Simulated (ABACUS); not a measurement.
**Bi in ABACUS: the effect of target pressure**

Crystal: Bi.

```xyz
2
Lattice="3.4886 -3.1326 0.0000 3.4886 3.1326 0.0000 -1.2602 0.0000 3.1136" Properties=species:S:1:pos:R:3 pbc="T T T"
Bi    4.1738    0.0000    2.6695
Bi    1.5432    0.0000    0.4440
```

This isn't the form of Bi at room conditions, which is rhombohedral.

Alike in all runs:

| Item | Value |
| --- | --- |
| Program | ABACUS 3.10.1 |
| Task | relaxation of cell and atoms |
| Functional | PBE |
| Potentials or basis | PseudoDojo NC SR 0.4.1 PBE standard |
| Cutoff | 898 eV |
| Density cutoff | 3592 eV |
| Basis | plane waves |
| k mesh | 4 × 4 × 6 |
| Occupations | fermi-dirac, width 0.05 eV |
| Spin | no spin polarisation |

Each run relaxes the cell or the atoms first.

Question: One run gave: relaxed volume 29.39 Å³/atom. Which target pressure did it use?
A. 10 GPa
B. 5 GPa
C. 0 GPa
D. 20 GPa

Answer: A.

```tsv
target pressure	relaxed volume (Å³/atom)
0 GPa	34.34
5 GPa	31.25
10 GPa	29.39
20 GPa	26.85
```

Caveats: the volume moved by over 15 % (some runs).

Timing: 4 timed runs behind this (PBE cell relaxation; inputs of 2 atoms) needed 45 s to 2.2 min of wall time each, on 4 MPI ranks of Intel Xeon 6975P-C (Granite Rapids). Launch command: `OMP_NUM_THREADS=1 mpirun -np 4 abacus > log`. The hosts were shared, so the times are rough.
